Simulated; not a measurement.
EuFe2As2:

```xyz
5
Lattice="-1.9531 1.9531 6.0624 1.9531 -1.9531 6.0624 1.9531 1.9531 -6.0624" Properties=species:S:1:pos:R:3 pbc="T T T"
Eu    0.0000    0.0000    0.0000
As    0.0000    0.0000    7.7295
As    0.0000    0.0000    4.3952
Fe    0.0000    1.9531    3.0312
Fe    1.9531    0.0000    3.0312
```

Program: an electronic-structure code. Alike in all runs: task band structure; potentials or basis built-in PAW; cell as given; smearing fermi-dirac 0.05 eV.

Task: Order these runs on this cell by their pressure, lowest first.
A. level BLYP; spin collinear, ferromagnetic start; k mesh 10 × 10 × 10; cutoff (eV) 420
B. level PBEsol; spin non-collinear, ferromagnetic start, SOC; k mesh 7 × 7 × 7; cutoff (eV) 420
C. level LDA; spin non-collinear, ferromagnetic start, SOC; k mesh 7 × 7 × 7; cutoff (eV) 420
D. level r2SCAN; spin non-collinear, ferromagnetic start, SOC; k mesh 7 × 7 × 7; cutoff (eV) 500

Result: C (-14.5 GPa), B (-11.1 GPa), A (-0.4 GPa), D (1.4 GPa).

Caveats: the PAW data sets come from PBE, with cores solved anew for the run's functional, which leaves a small shift of forces and pressure; the magnetic or orbital state may not be the lowest (some runs); the potentials were made for another functional, which shifts forces and pressure (some runs).

Not every run made on this cell is shown here.

Wall-clock times with 5 atoms in the input: BLYP band structure, 63 s; r2SCAN band structure with spin-orbit coupling, 3.3 min; LDA band structure with spin-orbit coupling, 4.8 min; PBEsol band structure with spin-orbit coupling, 8.9 min. They ran on 2 threads of various AMD EPYC and Intel Xeon processors. This isn't a like-for-like benchmark. The hosts were shared with other jobs. The program was a development build.
